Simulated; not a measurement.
Field gradients of TeO₂ from run to run

Cell of run 1: a structure deposited in the COD, atoms as given.

```cif
data_TeO2
_symmetry_space_group_name_H-M 'P4_12_12'
_symmetry_Int_Tables_number 92
_cell_length_a 4.7960
_cell_length_b 4.7960
_cell_length_c 7.6260
_cell_angle_alpha 90.000
_cell_angle_beta 90.000
_cell_angle_gamma 90.000
loop_
_atom_site_label
_atom_site_type_symbol
_atom_site_symmetry_multiplicity
_atom_site_Wyckoff_symbol
_atom_site_fract_x
_atom_site_fract_y
_atom_site_fract_z
Te Te 4 a 0.0200 0.0200 0.0000
O O 8 b 0.1420 0.2680 0.1820
```

One atom of each set is listed.

Relaxed positions (PBE, cell held):

Te (0.0197, 0.0197, 0.0000)
O (0.1363, 0.2538, 0.1905)

All runs are DFT with the program (plane waves and PAW, scalar-relativistic unless spin–orbit coupling is named, Γ-centred meshes, Fermi–Dirac smearing where given) in this cell.

Run 1: PBE, gradients read without the response of the cores, atoms as given; 420 eV, 5×5×3 k-points, smearing 0.02 eV.
Run 2: PBE, gradients read without the response of the cores, atoms relaxed; 420 eV, 5×5×3 k-points, smearing 0.02 eV.
Run 3: r2SCAN, gradients read without the response of the cores, at the relaxed atoms; 500 eV, 5×5×3 k-points, smearing 0.02 eV.
Run 4: PBE with spin–orbit coupling, gradients read without the response of the cores, at the relaxed atoms; 420 eV, 5×5×3 k-points, smearing 0.02 eV.

| run | Te V_zz (η) | O V_zz (η) |
| --- | --- | --- |
| 1 | -41.2 (0.22) | 13.25 (0.42) |
| 2 | ? | ? |
| 3 | -44.1 (0.31) | 13.06 (0.49) |
| 4 | -41.0 (0.29) | 12.66 (0.49) |

V_zz in 10²¹ V/m².

Question: Estimate the row of run 2.

Answer: Te: -40.8 (0.29); O: 12.56 (0.49). It lies nearest to run 4, from whose tensors on these sites it differs by 0.22 at most (largest principal value of the difference, on Te). Taken one at a time, the functional (r2SCAN with its higher cutoff) moves the tensors on these sites by up to 3.23 (largest principal value of the change, on Te), the positions of the atoms (as given or relaxed) by 1.91 (Te), spin–orbit coupling by 0.22 (Te).

In runs 1, 3 the atoms aren't at the calculated equilibrium (largest force 0.74, 0.70 eV/Å).

Run times: 4 timed runs behind this (inputs of 12 atoms) needed 9.2 to 83 s of wall time each, on one thread of AMD EPYC 9R14 (Zen 4). Launch command: `dft run input.yaml --threads 1 --pin off --max-ram 3072MiB --backend cpu --events-out ev --progress --plain --runs-dir out`. The hosts were shared with other jobs. The program was a development build.
